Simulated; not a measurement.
Runs of the program on LaIn3. Symmetry: Pm-3m, No. 221, cubic system. The conventional cell has a = 4.774 Å, b = 4.774 Å, c = 4.774 Å, α = 90.00°, β = 90.00°, γ = 90.00°. La (site symmetry m-3m) is surrounded by 12 In at 3.38 Å. In (site symmetry 4/mmm) is surrounded by 4 La at 3.38 Å and 8 In at 3.38 Å. The cell comes from a database or a generator and needn't be the stable form of this composition.

```csv
task,level,cutoff (eV),basis error allowed,pressure (GPa)
band structure,LDA,150,0.002 eV/atom,-3.9
band structure,r2SCAN,149,0.002 eV/atom,(a)
single point,PBEsol,163,0.001 eV/atom,-2.2
band structure,PBEsol,149,0.002 eV/atom,-2.2
```

Alike in all rows: potentials or basis all-electron LAPW, scalar-relativistic; no spin polarisation; cell as given; k mesh 6 × 6 × 6; smearing fermi-dirac 0.05 eV.

Q: Fill in the values left out.

A: (a) -0.1.

Not every run made on this cell is shown here.

Cost: 4 timed runs behind this (inputs of 4 atoms) took 6 to 10 s of wall time each, on 4 threads of Arm Neoverse V1 or Arm Neoverse V2. The hosts were shared, so the times are rough. The program was a development build.
